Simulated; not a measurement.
## CuH: which shells make which states

```
Cu H
1.0
     2.89300    0.00000    0.00000
    -1.44650    2.50541    0.00000
     0.00000    0.00000    4.61400
Cu H
2 2
Direct
  0.33333 0.66667 0.00000
  0.66667 0.33333 0.50000
  0.33333 0.66667 0.38500
  0.66667 0.33333 0.88500
```

Atoms are numbered in the order listed.

The geometry is COD entry 9008866, unchecked; take it as a test cell.

These are results of an electronic-structure code, DFT, PBE, all-electron LAPW, scalar-relativistic, not measurements.

Sampling and basis: a Γ-centred 14×14×8 k mesh, Fermi–Dirac smearing of 0.08 eV, basis error target 1 meV/atom, no spin polarisation.

Weights are projections on a minimal set of Löwdin-orthogonalised atomic shells, summed over atoms of an element; the rest lies outside that basis, and weights on diffuse cation s shells are inflated where empty shells are missing from it. Energies are in eV from the valence-band top.

Points: A (0.000, 0.000, 0.500), L (0.500, 0.000, 0.500).

```
           state                         character
A, -9.46 eV (×2)                                 ?
A, -3.56 eV (×2)             Cu 3d 92 %, Cu 4s 7 %
A, -3.25 eV (×4)                       Cu 3d 100 %
A, -2.51 eV (×4)                       Cu 3d 100 %
L, -6.86 eV (×2)  H 1s 59 %, Cu 3d 34 %, Cu 4s 6 %
L, -4.14 eV (×2)                                 ?
L, -2.83 eV (×2)                                 ?
L, -2.82 eV (×2)                       Cu 3d 100 %
L, -2.31 eV (×2)                       Cu 3d 100 %
L, -2.00 eV (×2)                                 ?
```

Problem. What belongs in the row "L, -2.00 eV (×2)", column "character"?

Solution. Cu 3d 80 %, H 1s 16 %.

Problem. Fill in "character" for the row "L, -2.83 eV (×2)".

Solution. Cu 3d 82 %, H 1s 13 %.

Problem. What belongs in the row "L, -4.14 eV (×2)", column "character"?

Solution. Cu 3d 88 %, Cu 4s 7 %.

Problem. Fill in "character" for the row "A, -9.46 eV (×2)".

Solution. Cu 4s 48 %, H 1s 46 %.

The run behind this (4 atoms in its input) took 69 s of wall time on one thread (processor not recorded). The program was a development build.
